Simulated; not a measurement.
Input and command of a calculation (plane waves; scalar-relativistic PAW potentials unless the input names others):

```yaml
crystal:
  lattice:
    - [-4.2236285266, 4.2236285266, 3.5940463725]
    - [4.2236285266, -4.2236285266, 3.5940463725]
    - [4.2236285266, 4.2236285266, -3.5940463725]
  atoms:
    - { symbol: Tl, position: [0.25, 0.25, 0.0] }
    - { symbol: Tl, position: [0.75, 0.75, 0.0] }
    - { symbol: In, position: [0.7458264311, 0.2458264311, 0.5] }
    - { symbol: In, position: [0.2541735689, 0.7541735689, 0.5] }
    - { symbol: Te, position: [0.683074411, 0.183074411, 0.8661488221] }
    - { symbol: Te, position: [0.1858008678, 0.3141991322, 0.5] }
    - { symbol: Te, position: [0.316925589, 0.816925589, 0.1338511779] }
    - { symbol: Te, position: [0.8141991322, 0.6858008678, 0.5] }
basis:
  ecutwfc: 420
kpoints:
  mp_grid: { grid: [6, 6, 6] }
hamiltonian:
  xc: pbe
  dispersion: d3bj
  pseudopotentials: { kind: nc }
scf:
  occupations: { method: gaussian, width: 0.03 }
  max_iter: 80
output:
  forces: true
  eigenvalues: true
  stress: true
magnetization:
  spin_polarized: true
  spin_orbit: true
```

```bash
dft run input.yaml --threads 2 --pin off --max-ram 5120MiB --backend cpu --events-out ev --progress --plain --runs-dir out
```

Question: What will the program do with this input?

Answer: The program refuses it, because of spin-orbit coupling on scalar files and without noncollinear: true (magnetization: not typed → {"spin_polarized": true, "spin_orbit": true}; hamiltonian.pseudopotentials: not typed → {"kind": "nc"}). Without those keys it is accepted.

Abridged log:
```
Error: 2 input errors — fix all and re-run
  1. inconsistent input (magnetization.spin_orbit, magnetization.noncollinear): true requires noncollinear: true — spin–orbit coupling acts on 2-spinor wavefunctions; set both flags
  2. inconsistent input (magnetization.spin_orbit, hamiltonian.pseudopotentials.kind): true requires a fully-relativistic hamiltonian.pseudopotentials.kind (nc_fr or paw_fr), or kind: all_electron without datasets and paw, which then solves Dirac's equation on LAPW. paw_fr resolves this project's PAW files (source: dft) by j as it reads them
```